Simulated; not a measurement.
# RbCdF₃, space group Pm-3m: band-curvature effective masses by finite differences

Computed with an electronic-structure code through its Python package.

The script, `rbcdf3.py`:
```python
"""Effective masses of RbCdF3 by finite differences."""

import dft as az
from ase import Atoms
import numpy as np

atoms = Atoms(
    ["Rb", "Cd", "F", "F", "F"],
    scaled_positions=[
        (0.0, 0.0, 0.0),
        (0.5, 0.5, 0.5),
        (0.0, 0.5, 0.5),
        (0.5, 0.0, 0.5),
        (0.5, 0.5, 0.0),
    ],
    cell=[
        (4.42498073, 0.0, 0.0),
        (0.0, 4.42498073, 0.0),
        (0.0, 0.0, 4.42498073),
    ],
    pbc=True,
)
crystal = az.Crystal.from_ase(atoms)

calc = (
    crystal.calculation()
    .functional("PBEsol")
    .basis(19 * az.Ha)
    .kpoints(4, center="gamma")
    .scf(tolerance=1e-08)
    .occupations("fixed")
)
# step 1: where the edges lie on the mesh
result = calc.band_table().run()
data = result.report
levels = np.array(data["eigenvalues_ev"])
filled = round(data["n_electrons"] / 2)
edges = {"top filled band": (filled - 1, levels[:, filled - 1].argmax()), "lowest empty band": (filled, levels[:, filled].argmin())}
gap = levels[:, filled].min() - levels[:, filled - 1].max()
print(f"gap on the mesh {gap:.3f} eV")
if gap <= 0.05:
    print("no gap: band-edge masses have no meaning here")
    edges = {}
reciprocal = 2 * np.pi * np.linalg.inv(result.lattice.cell_ang).T
step = 0.02  # 1/A

# second differences give the curvature tensor; masses are hbar^2/m_e = 7.61996 eV A^2 over its eigenvalues
# a slope that is not zero means that the extremum lies off this mesh point
pairs = [(0, 1), (0, 2), (1, 2)]
moves = [sign * axis for axis in np.eye(3) for sign in (-1, 1)]
moves += [s1 * np.eye(3)[i] + s2 * np.eye(3)[j] for i, j in pairs for s1 in (1, -1) for s2 in (1, -1)]
for name, (band, index) in edges.items():
    together = int(np.sum(np.abs(levels[index] - levels[index, band]) < 2e-3))
    print(name, "at k =", np.round(data["kpoints_frac"][index], 4), f"E = {levels[index, band]:.4f} eV, degeneracy {together}")
    centre = np.array(data["kpoints_frac"][index]) @ reciprocal
    points = [centre] + [centre + step * move for move in moves]
    table = calc.band_structure(points, intervals=1, cartesian=True).run().band_structure().channels[0].eigenvalues_ev
    if together > 1:
        level = np.flatnonzero(np.abs(levels[index] - levels[index, band]) < 2e-3)
        along = (table[1, level] + table[2, level] - 2 * table[0, level]) / step ** 2
        print("  degenerate level, no single mass tensor; masses of its branches along x:", np.round(7.61996 / along, 3), "m_e")
        continue
    e = table[:, band]
    hessian = np.diag((e[1:7:2] + e[2:7:2] - 2 * e[0]) / step ** 2)
    for (i, j), (pp, pm, mp, mm) in zip(pairs, e[7:].reshape(3, 4)):
        hessian[i, j] = hessian[j, i] = (pp - pm - mp + mm) / (4 * step ** 2)
    curvatures, axes = np.linalg.eigh(hessian)
    slope = (e[2:7:2] - e[1:7:2]) / (2 * step)
    print("  slope (eV A):", np.round(slope, 3) + 0.0, "" if np.abs(slope).max() < 0.05 else "- no extremum here, so these are local curvatures and no band-edge masses")
    for curvature, axis in zip(curvatures, axes.T):
        print(f"  principal mass {7.61996 / curvature:8.3f} m_e along", np.round(axis, 2) + 0.0)
```

Running `python rbcdf3.py` prints:
```text
gap on the mesh 3.045 eV
top filled band at k = [-0.5 -0.5 -0.5] E = 4.2646 eV, degeneracy 2
  degenerate level, no single mass tensor; masses of its branches along x: [-4.63000e-01 -4.89824e+02] m_e
lowest empty band at k = [0. 0. 0.] E = 7.3100 eV, degeneracy 1
  slope (eV A): [0. 0. 0.]
  principal mass    0.423 m_e along [-0.26  0.08  0.96]
  principal mass    0.423 m_e along [-0.51  0.84 -0.2 ]
  principal mass    0.423 m_e along [-0.82 -0.54 -0.17]
```

What to keep in mind:
- Semilocal gaps usually lie well under measured ones.
- The structure comes from a database of computed cells and needn't be a stable or known phase.
- Gaps and levels are Kohn-Sham values on a finite set of k-points, without spin-orbit coupling.
- The masses are finite-difference curvatures at extrema found on a coarse mesh, which needn't be the true band edges; a step that is long against the gap makes them too heavy. Negative values are curvatures of valence bands (the hole mass is their size). Spin-orbit coupling is left out, and light masses scale with the Kohn-Sham gap.
- It ran for 7.4 s on 1 thread of Arm Neoverse V2 (shared host), peak memory 0.42 GiB.

(Lines on the test bed's own set-up are left out of the output.)
